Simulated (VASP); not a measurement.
A run of VASP 6.6.1 is set up as follows.

The input INCAR:

```
PREC     = Accurate       # precision mode
ENCUT    = 520            # plane-wave cutoff, eV
EDIFF    = 1E-6           # SCF threshold, eV
ISMEAR   = -1             # smearing method
SIGMA    = 0.05           # smearing width, eV
LREAL    = F              # projectors in reciprocal space
LASPH    = T              # aspherical terms in the spheres
NELM     = 60             # most SCF steps
ALGO     = Normal         # electronic algorithm
ISIF     = 2              # what is computed and relaxed
LWAVE    = F              # write WAVECAR
LCHARG   = F              # write CHGCAR
LMAXMIX  = 4              # l up to which the mixer works
METAGGA  = TPSS           # meta-GGA
LMIXTAU  = T            
NBANDS   = 18             # bands
```

File KPOINTS:

```
regular mesh
0
Gamma
  8 8 5
```

Contents of POSCAR:

```
HfS2
1.0
    3.6396641800      0.0000000000      0.0000000000
   -1.8198320900      3.1520416411      0.0000000000
    0.0000000000      0.0000000000      6.0555624700
Hf S
1 2
Direct
    0.0000000000      0.0000000000      0.0000000000
    0.3333333333      0.6666666667      0.2360479500
    0.6666666667      0.3333333333      0.7639520500
```

KPOINTS_OPT

```
path GMKGALHA,LM,KH
15
line-mode
reciprocal
 0.0000000000  0.0000000000  0.0000000000  G
 0.5000000000  0.0000000000  0.0000000000  M

 0.5000000000  0.0000000000  0.0000000000  M
 0.3333333333  0.3333333333  0.0000000000  K

 0.3333333333  0.3333333333  0.0000000000  K
 0.0000000000  0.0000000000  0.0000000000  G

 0.0000000000  0.0000000000  0.0000000000  G
 0.0000000000  0.0000000000  0.5000000000  A

 0.0000000000  0.0000000000  0.5000000000  A
 0.5000000000  0.0000000000  0.5000000000  L

 0.5000000000  0.0000000000  0.5000000000  L
 0.3333333333  0.3333333333  0.5000000000  H

 0.3333333333  0.3333333333  0.5000000000  H
 0.0000000000  0.0000000000  0.5000000000  A

 0.5000000000  0.0000000000  0.5000000000  L
 0.5000000000  0.0000000000  0.0000000000  M

 0.3333333333  0.3333333333  0.0000000000  K
 0.3333333333  0.3333333333  0.5000000000  H
```

Potentials or basis: VASP PAW PBE potentials, release 64 (Hf_pv, S).

Command:

```sh
$ cat potpaw_PBE.64/Hf_pv/POTCAR potpaw_PBE.64/S/POTCAR > POTCAR
$ mpirun -np 1 vasp_std > vasp.out
```

Question: What does it give for the largest force?

Answer: 0.147 eV/Å.

Question: What does it give for the band gap on the k mesh?

Answer: 1.28 eV, indirect (least direct gap 2.00 eV).

Stress tensor (GPa, compression positive):
```
0.56 0.00 0.00
0.00 0.56 0.00
0.00 0.00 1.99
```

Caveat: the PAW data sets were made with another functional, which shifts forces and pressure a little; spin-orbit coupling is left out, which moves the levels of the heavy elements; this functional lacks dispersion, which binds the layers, so the pressure and a relaxed spacing across them are unreliable.

**What was measured.**

“Stress-Tuned Optical Transitions in Layered 1T-MX2 (M=Hf, Zr, Sn; X=S, Se) Crystals”, 2022, pmc:9565717 quotes, for a bulk crystal of HfS2: band gap 1.96 eV (indirect).

A measured gap of HfS2 is 1.96 eV (indirect; quoted in “Stress-Tuned Optical Transitions in Layered 1T-MX2 (M=Hf, Zr, Sn; X=S, Se) Crystals”, 2022, pmc:9565717); the calculated 1.26 eV misses it by -0.70 eV. Spin-orbit coupling on Hf is left out. The value is that of TPSS, without temperature or zero-point motion. The cell is a database's relaxed one, not the measured one, which moves gaps too.

Cost: the TPSS band structure behind this (3 atoms in its input) took 6.6 min (wall time) on one MPI rank of Intel Xeon Platinum 8488C (Sapphire Rapids). The host was shared, so the time is rough.
